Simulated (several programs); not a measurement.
**What each method gives for GaSe (R3m)**

GaSe (R3m) from a database of computed structures, relaxed with r2SCAN+rVV10 in the unnamed code, was computed with several methods. The symmetry is R3m (No. 160, trigonal); conventional cell a = 3.756 Å, c = 24.089 Å, 24.52 Å³ an atom. Around Ga lie 1 Ga at 2.43 Å and 3 Se at 2.46 Å; around Se lie 3 Ga at 2.46 Å. Calculated for a static, non-magnetic cell.

```
Ga Se
1.0
     1.87796    1.08424    8.02978
    -1.87796    1.08424    8.02978
     0.00000   -2.16848    8.02978
Ga Se
2 2
Direct
  0.94935 0.94935 0.94935
  0.05030 0.05030 0.05030
  0.23468 0.23468 0.23468
  0.43167 0.43167 0.43167
```

Gaps and times are for a single point on this cell; volume and bulk modulus come from each method's own relaxation or energy curve at fixed shape, which is too stiff where a cell has free coordinates or axes. Times are rough, from shared hosts (Arm Neoverse V2; Intel Xeon 6975P-C), and each method has its own mesh and cell size. A double dagger marks a value from a curve with shape and coordinates held. A star marks a curve whose lowest point is an end point. PM6 (MOPAC), PM7 (MOPAC), GFN1-xTB (tblite), GFN2-xTB (tblite) treat a cluster of cells at its zone centre, which samples few k points: where these miss a band edge, the gap comes out too large for that reason alone. Gaps from k meshes are read at a limited set of points (mesh, symmetry points, PBE's band edges), so each method's own least gap may be somewhat smaller. xTB and the PM methods were fitted mostly to molecules, and can miss a solid's gap by electronvolts. Minimal bases can be far off for gaps. Times of the plane-wave ladder aren't listed, since it ran on unlike processors and cards. Curves at held shape can't give the bulk modulus of a layered or molecular crystal, so none is listed. GLLB-SC's gap includes the derivative discontinuity. G0W0 is at finite bands, cutoff and mesh. d marks a direct gap, i an indirect one (no mark: not told apart), a dash a value that wasn't computed or didn't pass its checks.

```
                              method              kind  gap (eV)  own volume (Å³/atom)  bulk modulus (GPa)  atoms computed  processor time
                          PBE-D3(BJ)         semilocal         –                 24.45                   –               4               –
                        r2SCAN+rVV10         semilocal         –                 24.53                   –               4               –
                              PBE-D4         semilocal         –                 24.07                   –               4               –
light PBE (260 eV and a coarse mesh)  light plane-wave    0.93 d                     –                   –               4           1.6 s
                         PM7 (MOPAC)    semi-empirical      4.65                     –                   –         cluster               –
                         PM6 (MOPAC)    semi-empirical      4.28                     –                   –         cluster               –
              PBE/single zeta (GPAW)       small basis    0.86 d                     –                   –               4               –
                                 PBE         semilocal    0.95 d                     –                   –               4               –
                   GFN1-xTB (tblite)     tight binding      1.27               26.91*‡                   –         cluster               –
                              r2SCAN         semilocal    1.46 d                     –                   –               4               –
                                 LDA         semilocal    0.72 d                     –                   –               4               –
                   GFN2-xTB (tblite)     tight binding      2.71                     –                   –         cluster               –
                      PBE/SZV (CP2K)       small basis    1.00 d                     –                   –               4               –
                      GLLB-SC (GPAW)   model potential      1.73                     –                   –               4               –
                     PBE/DZVP (CP2K)       small basis    0.91 d                     –                   –               4               –
                             PBE+SOC         semilocal    0.93 d                     –                   –               4               –
                             LC-ωPBE            hybrid    6.23 i                     –                   –               4               –
                                PBE0            hybrid    2.46 d                     –                   –               4               –
                               HSE06            hybrid    1.84 d                     –                   –               4               –
                        Hartree-Fock    exact exchange    7.17 i                     –                   –               4               –
  G0W0@PBE (120 eV screening cutoff)         many-body      1.95                     –                   –               4               –
                            DDH-PBE0            hybrid    1.72 d                     –                   –               4               –
                           HSE06+SOC            hybrid    1.82 d                     –                   –               4               –
```

Against HSE06 (1.84 eV) and with closed or daggered gaps left aside, the nearest gap at the points sampled is that of HSE06+SOC (-0.02 eV) and the farthest that of Hartree-Fock (+5.33 eV). HSE06 is only a yardstick of convenience, and nearness to it can be luck.

Only the rows marked +SOC include spin-orbit coupling.
